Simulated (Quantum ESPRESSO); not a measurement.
The system is VO2.

```
V O
1.0
     2.51207   -1.53360    0.00000
     2.51207    1.53360    0.00000
    -1.55291    0.00000    4.80323
V O
1 2
Cartesian
  0.0000 0.0000 0.0000
  0.0740 0.0000 3.8374
  3.3972 0.0000 0.9658
```

The cell comes from a database or a generator and needn't be the stable form of this composition.

Base run:

```yaml
Program: Quantum ESPRESSO 7.5
Functional: PBE
Potentials_or_basis: SSSP 1.3 efficiency PBE
Cutoff: 748 eV
Density_cutoff: 5987 eV
k_mesh: 10 × 10 × 6
Occupations: fermi-dirac, width 0.05 eV
Spin: collinear spin, ferromagnetic start
Starting_moments: "[2.0, 0.0, 0.0] μB"
```

Its results: band gap on the k mesh none (metal or under the smearing width); pressure -7.6 GPa; net moment 1.00 μB per cell; site moments V +0.83; O -0.04 μB; largest force 0.520 eV/Å.

Task: The run is repeated on the same cell with these changes: functional from PBE to LDA; potentials or basis from SSSP 1.3 efficiency PBE to PseudoDojo 0.4.1 SR LDA standard; cutoff from 748 eV to 1143 eV; density cutoff from 5987 eV to 4572 eV. What comes out?

Result: Band gap on the k mesh none (metal or under the smearing width); pressure -18.6 GPa; net moment 1.00 μB per cell; site moments V +0.81; O -0.04 μB; largest force 1.157 eV/Å.

Caveats: semilocal functionals often make such compounds metallic where correlation or magnetic order opens a gap, which also shifts bond lengths; so large a pressure means that the cell lies far from this level's equilibrium, or that cutoff or potentials fall short (some runs); forces of over 1 eV/Å show positions far from the minimum, so gaps and moduli don't describe the material at rest (some runs).

Wall time of the runs with 3 atoms in the input: PBE single point, 4.3 min on 2 MPI ranks of Arm Neoverse N1; LDA band structure, 10 min on one thread of Arm Neoverse V1. The times give a sense of scale, and aren't a controlled comparison. The hosts were shared with other jobs.
